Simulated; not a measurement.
## YbMg$_{2}$Sb$_{2}$: frozen-core PAW against all-electron methods

```
CELL_PARAMETERS angstrom
4.65000 0.00000 0.00000
-2.32500 4.02702 0.00000
0.00000 0.00000 7.54000
ATOMIC_POSITIONS crystal
Yb 0.00000 0.00000 0.00000
Mg 0.66667 0.33333 0.63170
Mg 0.33333 0.66667 0.36830
Sb 0.66667 0.33333 0.24529
Sb 0.33333 0.66667 0.75471
```

Atoms are numbered in the order listed.

Conventional cell: a = 4.650 Å, b = 4.650 Å, c = 7.540 Å, α = 90.00°, β = 90.00°, γ = 120.00°. Around Yb (atom 1) lie 6 Sb at 3.26 Å. Mg (atom 2) has 4 Sb at 2.84 to 2.91 Å as nearest neighbours. Around Sb (atom 4) lie 4 Mg at 2.84 to 2.91 Å and 3 Yb at 3.26 Å.

The cell is COD entry 7222677, as deposited and not checked against the literature; nothing was relaxed.

Where the f shell is localised, expect the real compound to differ from this run without U.

No spin–orbit coupling, which matters for the heavy atoms here.

Methods: DFT, PBE, PAW with the program's default frozen-core files, scalar-relativistic; DFT, PBE, all-electron PAW with datasets made for the crystal, scalar-relativistic; DFT, PBE, all-electron LAPW, scalar-relativistic.

For PAW: a Γ-centred 9×9×5 k mesh, Fermi–Dirac smearing of 0.08 eV, cutoff 420 eV, no spin polarisation. The crystal-made all-electron datasets (AE datasets) take a cutoff of 280 eV at this cell. LAPW targets a basis error of 1 meV/atom. The runs share mesh, smearing and spin set-up. Plane-wave (PAW) pressures include the program's estimate of the Pulay term.

Stress and pressure are positive in compression.

| quantity | PAW | AE datasets | LAPW |
| --- | --- | --- | --- |
| pressure (GPa) | 0.30 | 0.31 | 0.31 |
| stress xx (GPa) | 0.55 | 0.55 | 0.55 |
| stress zz (GPa) | -0.18 | -0.18 | -0.18 |
| force on Mg2, z (eV/Å) | 0.037 | 0.036 | 0.036 |
| force on Sb4, z (eV/Å) | -0.196 | -0.196 | -0.196 |

Time and hardware: 3 timed runs behind this (inputs of 5 atoms) needed 24 to 38 s of wall time each, on 2 threads (processor not recorded). The program was a development build.
